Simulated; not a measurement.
ZrO2:

```
CELL_PARAMETERS angstrom
5.42060 0.00000 0.00000
-1.93807 5.06841 0.00000
-1.70992 -2.48582 4.88659
ATOMIC_POSITIONS crystal
Zr 0.50000 0.00000 0.00000
Zr 0.68254 0.81711 0.49966
Zr 0.31746 0.18289 0.50034
O 0.32644 0.82661 0.23045
O 0.87397 0.03165 0.28554
O 0.46460 0.62533 0.71211
O 0.12603 0.96835 0.71446
O 0.53540 0.37467 0.28789
O 0.67356 0.17339 0.76955
```

The cell comes from a database or a generator and needn't be the stable form of this composition.

Program: an electronic-structure code. Alike in all runs: task density of states; level r2SCAN+U; potentials or basis built-in PAW; no spin polarisation; cell as given; k mesh 5 × 5 × 5; cutoff (eV) 500; smearing fermi-dirac 0.05 eV.

Q: Order these runs on this cell by their band gap on the k mesh, lowest first.
A. U Zr d U = 2 eV
B. U Zr d U = 4 eV
C. U Zr d U = 3 eV

A: A (5.00 eV), C (5.20 eV), B (5.41 eV).

Caveats: odd divisions of the mesh miss points on the zone boundary, where band edges often lie, so the gap on the mesh can be too wide; the density of states is complete only up to the lowest level of the last band computed.

A k mesh can miss the band edges.

Timing: 3 timed runs behind this (inputs of 9 atoms) needed 38 to 40 s of wall time each, on 4 threads of Intel Xeon Platinum 8175M (Skylake/Cascade Lake). The hosts were shared, so the times are rough. The program was a development build.
